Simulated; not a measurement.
The following input was run with an electronic-structure code.

```yaml
crystal:
  lattice:
    - [0.0, 2.8211339088, 2.8211339088]
    - [2.8211339088, 0.0, 2.8211339088]
    - [2.8211339088, 2.8211339088, 0.0]
  atoms:
    - { symbol: Mn, position: [0.5, 0.5, 0.5], spin: 2.67 }
    - { symbol: Mn, position: [0.25, 0.25, 0.25], spin: -0.82 }
    - { symbol: Mn, position: [0.75, 0.75, 0.75], spin: -0.82 }
    - { symbol: Si, position: [0.0, 0.0, 0.0] }
basis:
  ecutwfc: 420
kpoints:
  mp_grid: { grid: [14, 14, 14] }
hamiltonian:
  xc: pbe
  dispersion: d3bj
scf:
  occupations: { method: gaussian, width: 0.1 }
output:
  forces: true
  stress: true
  eigenvalues: true
  populations: true
magnetization:
  spin_polarized: true
relax:
  adjacent_minimum: "off"
  f_tol: 0.005
  max_steps: 50
  cell: { stress_tol: 0.05 }
```

Launched with
```bash
dft run input.yaml --threads 1 --pin off --max-ram 2560MiB --backend cpu --events-out ev --progress --plain --runs-dir out
```

These are results of an electronic-structure code, DFT PBE+D3(BJ), scalar-relativistic, plane waves, PAW, not measurements.

Abridged output (final results; tables in files aren't shown):

```
SCF 5 converged in 11 iterations: F = -12335.267828 eV  dr2 = 1.18e-12
SCF converged after 11 iterations
Magnetization: 1.0323 μB (25.0161 up, 23.9839 down)
Absolute magnetization: 3.8854 μB (∫|ρ↑−ρ↓|, with the PAW one-centre terms)
Spin contamination: 1.1548 ħ² per cell (⟨S²⟩ above its minimum at these occupations)
Per-site moments (μB) at R_I (Å): [(2.28813543, 0.99806062), (-0.66422720, 0.99806062), (-0.66422720, 0.99806062), (0.03196053, 0.99806062)]
Free energy (F): -12335.267828 eV
Harris-Foulkes:  -12335.267828 eV  (|F-HF|=0.00e0)
Internal energy: -12335.251356 eV  (E = F + TS)
E sigma→0 (E₀):  -12335.259592 eV
Entropy (-TS):   -0.016472 eV (-4.118 meV/atom)
Fermi energy:    18.660004 eV
--- Per-component energies (eV) ---
  E_band       = -495.244461
  E_kinetic    = 974.503140
  E_local      = -5527.044211  (includes V_loc(G=0)·N_el)
  E_nonlocal   = 741.643812
  E_hartree    = 2351.258070
  E_xc         = -404.880059
  E_vxc        = -495.066763  (∫ρ·V_xc dr)
  E_paw        = -4408.534893  (= ΣΔE_a)
  E_vpaw       = -891.796490  (= ΣTr[D̂ρ^β])
  E_aug_tail   = -0.000021  (compensation charges beyond the density's cutoff)
  E_ewald      = -6060.523003
  E_disp       = -1.674191  (pairwise vdW)
  E_smearing   = -0.016472  (= −TS)
--- Forces (eV/Å), atoms counted from 1 ---
  atom   1  Mn     0.00000000     0.00000000     0.00000000
  atom   2  Mn     0.00000000     0.00000000     0.00000000
  atom   3  Mn     0.00000000     0.00000000     0.00000000
  atom   4  Si     0.00000000     0.00000000     0.00000000
--- Stress (GPa, compression-positive) ---
       -0.000530       0.000000       0.000000
        0.000000      -0.000530       0.000000
        0.000000       0.000000      -0.000530
  P = ⅓ Tr σ = -0.0005 GPa (-0.005 kbar)
--- Band table (eV; the first three rows and the last of 208) ---
  k-point 0 ↑: bands = ["-61.7181", "-59.8975", "-59.8655", "-30.4936", "-30.4936", "-30.4936", "-28.7385", "-28.7385", "-28.7385", "-28.6116", "-28.6116", "-28.6116", "7.2534", "14.4792", "14.4792", "14.7719", "14.7719", "14.7719", "16.0538", "16.0538", "16.0538", "18.6534", "18.6534", "19.4465", "19.4465", "19.4465", "20.0560", "20.0560", "22.8593", "23.7996", "23.7996", "23.7996"]
  k-point 1 ↑: bands = ["-61.7179", "-59.8972", "-59.8659", "-30.4940", "-30.4940", "-30.4937", "-28.7367", "-28.7367", "-28.7356", "-28.6149", "-28.6129", "-28.6129", "7.3261", "14.3661", "14.3661", "14.6808", "14.9484", "14.9484", "16.0295", "16.0486", "16.0486", "18.6414", "18.6414", "19.3393", "19.3765", "19.3765", "20.0506", "20.0506", "22.8386", "23.7732", "23.7732", "23.8482"]
  k-point 2 ↑: bands = ["-61.7174", "-59.8964", "-59.8673", "-30.4953", "-30.4953", "-30.4939", "-28.7317", "-28.7317", "-28.7274", "-28.6241", "-28.6168", "-28.6168", "7.5407", "14.2291", "14.2291", "14.4201", "15.2663", "15.2663", "15.9473", "16.0387", "16.0387", "18.6050", "18.6050", "19.0985", "19.1992", "19.1992", "20.0125", "20.0125", "22.7127", "23.4590", "23.7128", "23.7128"]
  k-point 103 ↓: bands = ["-60.6005", "-60.5978", "-59.1295", "-29.5059", "-29.4592", "-29.4309", "-29.3921", "-29.3176", "-29.3149", "-27.9309", "-27.9197", "-27.9018", "10.0864", "13.0810", "13.5525", "14.6597", "15.5094", "16.4701", "16.5109", "16.8118", "17.0561", "17.2189", "17.7571", "18.0085", "19.6213", "19.7396", "20.0102", "20.0128", "20.0877", "20.3142", "20.5113", "25.5640"]
--- Relaxed structure (4 steps of the walk, 4 accepted, 1 SCFs on fresh bases) ---
  F+E_penalty+E_count = -12335.26782774 eV   max|allowed force component| = 4.279e-17 eV/Å   (the final SCF, on the basis selected at the relaxed cell)
  cell:  # Å, volume = 43.6151 Å³
    - [0.0, 2.79384520, 2.79384520]
    - [2.79384520, 0.0, 2.79384520]
    - [2.79384520, 2.79384520, 0.0]
  atoms:
    - { symbol: Mn, position: [0.5, 0.5, 0.5] }
    - { symbol: Mn, position: [0.25, 0.25, 0.25] }
    - { symbol: Mn, position: [0.75, 0.75, 0.75] }
    - { symbol: Si, position: [0.0, 0.0, 0.0] }
--- Löwdin populations: 4 sites ---
  site symbol q [e]    m [muB]
     0     Mn     14.5125     2.4595
     1     Mn     14.7419    -0.7341
     2     Mn     14.7419    -0.7341
     3     Si      4.4446     0.0549
  spilling = 0.011411 (of n_electrons = 49.000000)
```

The relaxation met its thresholds.

The run took 2 min on 1 thread of Arm Neoverse V1 (shared host), peak memory 0.52 GiB.